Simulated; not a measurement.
## Calculation log, RbCl (Pm-3m) (phonons)

Method: PBEsol, PAW on the program's default frozen-core files (fitted under PBE), scalar-relativistic.

The cell comes from a PAW relaxation under the same functional.

Launched as:

```sh
dft run input.yaml --threads 1 --pin off --max-ram 3072MiB --backend cpu --events-out ev --progress --plain --runs-dir out
```

input.yaml:

```yaml
crystal:
  lattice:
    - [3.8863883491, 0.0, 0.0]
    - [0.0, 3.8863883491, 0.0]
    - [0.0, 0.0, 3.8863883491]
  atoms:
    - { symbol: Rb, position: [0.0, 0.0, 0.0] }
    - { symbol: Cl, position: [0.5, 0.5, 0.5] }
kpoints:
  mp_grid: { grid: [6, 6, 6] }
scf:
  occupations: { method: fixed }
hamiltonian:
  xc: pbesol
  pseudopotentials: { kind: paw }
phonons:
  qmesh: [2, 2, 2]
  qpath:
    path:
      - [0.0, 0.0, 0.0]
      - [0.0, 0.5, 0.0]
      - [0.5, 0.5, 0.0]
      - [0.0, 0.0, 0.0]
      - [0.5, 0.5, 0.5]
      - [0.0, 0.5, 0.0]
      - [0.5, 0.5, 0.5]
      - [0.5, 0.5, 0.0]
    npoints: 6
  temperatures: { t_min: 0, t_max: 1000, t_step: 100 }
```

Output:

```
Warning: RAYON_NUM_THREADS=1 ignored (pool sized by the plan → 1); use --threads N
Engine: dft, aarch64-unknown-linux-gnu
Pseudopotentials: kind: paw
Pseudopotential: Rb, paw, valence charge 9, recommended cutoff 420 eV (normal), Rb.paw
Pseudopotential: Cl, paw, valence charge 7, recommended cutoff 420 eV (normal), Cl.paw
Functional definition: PBEsol
  exchange = pbesol_x
  correlation = pbesol_c
Crystal: 4 atoms, lattice volume = 117.400 Å³
Basis set: ecut = 420 eV, 2321 PW (Γ), FFT grids on a1, a2, a2+a3, exchange–correlation on 54×80×80 points (8 copies of the dense FFT grid, shifted against one another)
Bands: 20, of which v1, the nominal top of the filled ones, is band 16 counted from 1 (15 counted from 0)
Symmetry: 32 space group operations
k-points: 24 of 108
Non-local potential: Rb, projectors of the file, l = 0: 3, l = 1: 2, l = 2: 2
Non-local potential: Cl, projectors of the file, l = 0: 2, l = 1: 2, l = 2: 2
PAW form: soft (Blöchl's): semilocal exchange-correlation on the pseudo side does not see the compensation charge
PAW frozen core: Rb, regenerated for the run's functional, and the local potential with it (the file was generated under x = pbe(κ = 0.804, μ = 0.2195149727645171), c = pbe(β = 0.06672455060314922))
PAW frozen core: Cl, regenerated for the run's functional, and the local potential with it (the file was generated under x = pbe(κ = 0.804, μ = 0.2195149727645171), c = pbe(β = 0.06672455060314922))
PAW one-centre angular grid: Rb, 110 points (default); XC on 64 Gauss nodes
PAW one-centre angular grid: Cl, 110 points (default); XC on 64 Gauss nodes
Initial density: handed on by an earlier stage of this run
Initial wavefunctions: those handed on with the density
Functional: x = pbesol(κ = 0.804, μ = 0.12345679012345678), c = pbesol(β = 0.046)
SCF iter   1: F=—  HF=-8563.229569 eV  |F-HF|=—  |Δ(HF+E_count)|=         —  Δρ=1.37e-7  dr2=1.14e-11  ethr=1.95e-12  ⟨swp⟩=3.0  Hψ=1723  notcnv=0
[... 139 lines left out ...]
         0.00000   -1.23650    0.00000
         0.00000    0.00000   -1.23650
  Z* charge neutrality: 2.647e-5 e pre-enforcement
  k-mesh period / interband length: 23.3 Å / 1.36 Å = 17.13 at k = (0.0000, 0.0000, 0.0000), direct gap 5.031 eV — 14 or more, which is no proof of convergence
  optical modes at Γ without the LO–TO term, one row a degenerate level:
      ω (cm⁻¹)  modes    IR ((D/Å)²/amu)
        100.22      3             4.2232
  optical modes at Γ + LO–TO along q̂ = [1.0000, 0.0000, 0.0000]:
      ω (cm⁻¹)  modes    IR ((D/Å)²/amu)
        100.22      2             2.8155
        169.27      1             1.4077
  optical modes at Γ + LO–TO along q̂ = [0.0000, 1.0000, 0.0000]:
      ω (cm⁻¹)  modes    IR ((D/Å)²/amu)
        100.22      2             2.8155
        169.27      1             1.4077
  optical modes at Γ + LO–TO along q̂ = [0.0000, 0.0000, 1.0000]:
      ω (cm⁻¹)  modes    IR ((D/Å)²/amu)
        100.22      2             2.8155
        169.27      1             1.4077
--- Phonons (by wavevector): 4 wavevectors in 3 supercells ---
  supercell 1 (2 cells, vectors [1, 0, 0], [0, 1, -1], [0, 0, 2] in multiples of the cell's): 2 displaced members by 0.0025 Å; free energy -8563.229569 eV; taken off its force constants: by the sum rule 2.1e-4, by the ...
  symmetry images taken by strict's conditions (phonons.symmetry_images: auto; settled by no image being taken that strict refuses)
  supercell 2 (2 cells, vectors [1, 0, 0], [0, 1, 0], [0, 0, 2] in multiples of the cell's): 2 displaced members by 0.0025 Å; free energy -8563.229569 eV; taken off its force constants: by the sum rule 1.3e-4, by the ...
  symmetry images taken by strict's conditions (phonons.symmetry_images: auto; settled by no image being taken that strict refuses)
  supercell 3 (2 cells, vectors [0, 1, -1], [-1, 1, 0], [0, 0, 2] in multiples of the cell's): 2 displaced members by 0.0025 Å; free energy -8563.229569 eV; taken off its force constants: by the sum rule 3.4e-4, by the ...
  symmetry images taken by strict's conditions (phonons.symmetry_images: auto; settled by no image being taken that strict refuses)
  q = [0.0000, 0.0000, 0.0000] (star 1, supercell 1; hermiticity 0.00e0, symmetrization 5.06e-6): -0.00 -0.00 0.00 100.22 100.22 100.22
  q = [0.0000, 0.0000, -0.5000] (star 3, supercell 2; hermiticity 1.43e-16, symmetrization 1.49e-16): 49.53 49.53 85.99 85.99 106.13 154.76
  q = [0.0000, -0.5000, -0.5000] (star 3, supercell 1; hermiticity 9.62e-17, symmetrization 5.83e-16): 44.46 76.85 77.10 77.10 130.57 130.57
  q = [-0.5000, -0.5000, -0.5000] (star 1, supercell 3; hermiticity 9.68e-17, symmetrization 8.70e-16): 78.19 78.19 78.19 128.01 128.01 128.01
  joined force constants: q→R imaginary residual 1.06e-17
  density of states and harmonic sums: on the 16×16×16 q-mesh, interpolated from the force constants of a 2×2×2 supercell (with the dipole–dipole term)
  largest difference from the sums on the solved wave vectors: F 8.04e-2 eV, S 1.13e-4 and C_V 3.22e-5 eV/K
```

Self-consistency was reached.

Field response:

Linear response of an insulating crystal by Kohn-Sham DFT to a field and to zone-centre displacements, local fields included; Born charges neutralised; LO modes for wave vectors along x and z; Cartesian axes as in the input.

```
Dielectric electronic (x, y, z)   : 2.749, 2.749, 2.749
Highest phonon with field along x : 169.3 cm⁻¹
Highest phonon with field along z : 169.3 cm⁻¹
Highest phonon without field      : 100.2 cm⁻¹
```

| atom | born charge xx (e) | born charge yy (e) | born charge zz (e) |
| --- | --- | --- | --- |
| Rb1 | 1.236 | 1.236 | 1.236 |
| Cl2 | -1.236 | -1.236 | -1.236 |

**Zone-centre phonons**

Harmonic phonons of a crystal by Kohn-Sham DFT at the given cell, standard atomic masses, acoustic sum rule imposed; negative wavenumbers are unstable modes; optical zone-centre levels upwards with Mulliken labels, activity, and the element with most of the kinetic energy.

```
Point group : m-3m
```

| number | phonon wavenumber (cm⁻¹) | label | infrared | raman | lead element |
| --- | --- | --- | --- | --- | --- |
| 1 | 100.2 | T1u | yes | no | Cl |

### Phonons on the q mesh

One row a degenerate set, branches counted upwards.

```
Unstable phonons : no
```

| point | q a (r.l.u.) | q b (r.l.u.) | q c (r.l.u.) | branch | phonon wavenumber (cm⁻¹) | degeneracy |
| --- | --- | --- | --- | --- | --- | --- |
| Gamma | 0 | 0 | 0 | 4 | 100.2 | 3 |
| X | 0.5 | 0 | 0 | 1 | 49.5 | 2 |
| X | 0.5 | 0 | 0 | 3 | 86 | 2 |
| X | 0.5 | 0 | 0 | 5 | 106.1 | 1 |
| X | 0.5 | 0 | 0 | 6 | 154.8 | 1 |
| M | 0.5 | 0.5 | 0 | 1 | 44.5 | 1 |
| M | 0.5 | 0.5 | 0 | 2 | 76.8 | 1 |
| M | 0.5 | 0.5 | 0 | 3 | 77.1 | 2 |
| M | 0.5 | 0.5 | 0 | 5 | 130.6 | 2 |
| R | 0.5 | 0.5 | 0.5 | 1 | 78.2 | 3 |
| R | 0.5 | 0.5 | 0.5 | 4 | 128 | 3 |

Limits of these numbers: frozen-core PAW files fitted under PBE, their cores solved anew for the functional of the run; no LO-TO term at the zone centre.

It took 41 s on 1 thread of Arm Neoverse V2, on a shared host, peak memory 0.42 GiB.
